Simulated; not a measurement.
## CuRhO2, one cell by several methods

```
CELL_PARAMETERS angstrom
1.53750 0.88768 5.72167
-1.53750 0.88768 5.72167
0.00000 -1.77535 5.72167
ATOMIC_POSITIONS crystal
Cu 0.00000 0.00000 0.00000
Rh 0.50000 0.50000 0.50000
O 0.11100 0.11100 0.11100
O 0.88900 0.88900 0.88900
```

Atom numbers follow the list: Cu1, Rh2, O3, O4.

The geometry is COD entry 1008162, unchecked; take it as a test cell.

All numbers are computed: DFT, PBE, PAW with the program's default frozen-core files, scalar-relativistic; DFT, PBE, all-electron LAPW, scalar-relativistic.

For PAW: a Γ-centred 14×14×14 k mesh, Fermi–Dirac smearing of 0.05 eV, cutoff 420 eV, no spin polarisation. LAPW targets a basis error of 1 meV/atom. The runs share mesh, smearing and spin set-up. Plane-wave (PAW) pressures include the program's estimate of the Pulay term.

Stress and pressure are positive in compression.

Levels count from the top of the valence band.

| quantity | PAW | LAPW |
| --- | --- | --- |
| pressure (GPa) | 6.72 | 6.74 |
| stress xx (GPa) | 9.68 | 9.72 |
| stress zz (GPa) | 0.80 | 0.79 |
| force on O3, z (eV/Å) | -1.495 | -1.497 |
| band gap (eV) | 0.749 | 0.746 |
| highest filled level at S0 (eV) | -0.034 | -0.034 |
| lowest empty level at S0 (eV) | 2.098 | 2.094 |
| highest filled level at T (eV) | -0.019 | -0.024 |
| lowest empty level at T (eV) | 2.626 | 2.623 |
| highest filled level at H0 (eV) | -0.024 | -0.024 |
| lowest empty level at H0 (eV) | 2.125 | 2.122 |

PAW's pressure differs from the LAPW value by -0.02 GPa.

Run times: of two timed runs behind this (inputs of 4 atoms), the shorter took 61 s of wall time and the longer 7.7 min, on one thread of Arm Neoverse V1. Launch command: `dft run input.yaml --threads 1 --pin off --max-ram 3072MiB --backend cpu --events-out ev --progress --plain --runs-dir out`. The hosts were shared, so the times are rough. The program was a development build.
